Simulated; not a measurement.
# One structure, 3 elements: Na3Sb, K3Sb, Rb3Sb

Plane-wave DFT with scalar-relativistic PAW potentials, cutoff 420 eV, Γ-centred meshes chosen by cell and gap, Gaussian smearing with energies taken to zero width. Every cell was relaxed (cell and atoms) in a run of its own, within the symmetry of its start. Functional: PBE.

All members share space group P6_3/mmc and the same sites; only the element on one set of sites changes (Na, K, Rb). Members needn't be the stable form of their composition. Energies over the elements, where given, are against the elements' standard states in the same functional (H₂, N₂, O₂ and halogens uncorrected, Hg as a solid). The first member:

Space group P6_3/mmc (No. 194). a = 5.369 Å, b = 5.369 Å, c = 9.553 Å, α = 90.00°, β = 90.00°, γ = 120.00°
```json
{"atom": "Na", "site": "2b", "symmetry": "-6m2", "x": "0.0000", "y": "0.0000", "z": "0.2500"}
{"atom": "Na", "site": "4f", "symmetry": "3m.", "x": "0.3333", "y": "0.6667", "z": "0.5824"}
{"atom": "Sb", "site": "2c", "symmetry": "-6m2", "x": "0.3333", "y": "0.6667", "z": "0.2500"}
```

Q: How do size, gap and binding change down the group?

A:
| compound | V (Å³/atom) | a (Å) | c (Å) | gap on mesh (eV) | energy over elements (eV/atom) |
| --- | --- | --- | --- | --- | --- |
| Na3Sb | 29.82 | 5.369 | 9.553 | 0.39 | -0.445 |
| K3Sb | 44.13 | 6.123 | 10.872 | 0.39 | -0.420 |
| Rb3Sb | 50.77 | 6.421 | 11.376 | 0.08 | -0.366 |

Over the series the volume grows at each step down the group; the gap narrows; binding against the elements weakens.

Spin-orbit coupling is left out, which matters for the bands of heavy elements.

Time and hardware: 7 timed runs behind this took 2.2 to 69 s of wall time each (median 18 s), on 1 to 2 threads of various Arm Neoverse and Intel Xeon processors (where recorded). Launch command of the longest: `dft run input.yaml --threads 1 --pin off --max-ram 2560MiB --backend cpu --events-out ev --progress --plain --runs-dir out`. Some hosts were shared with other jobs. The program was a development build.
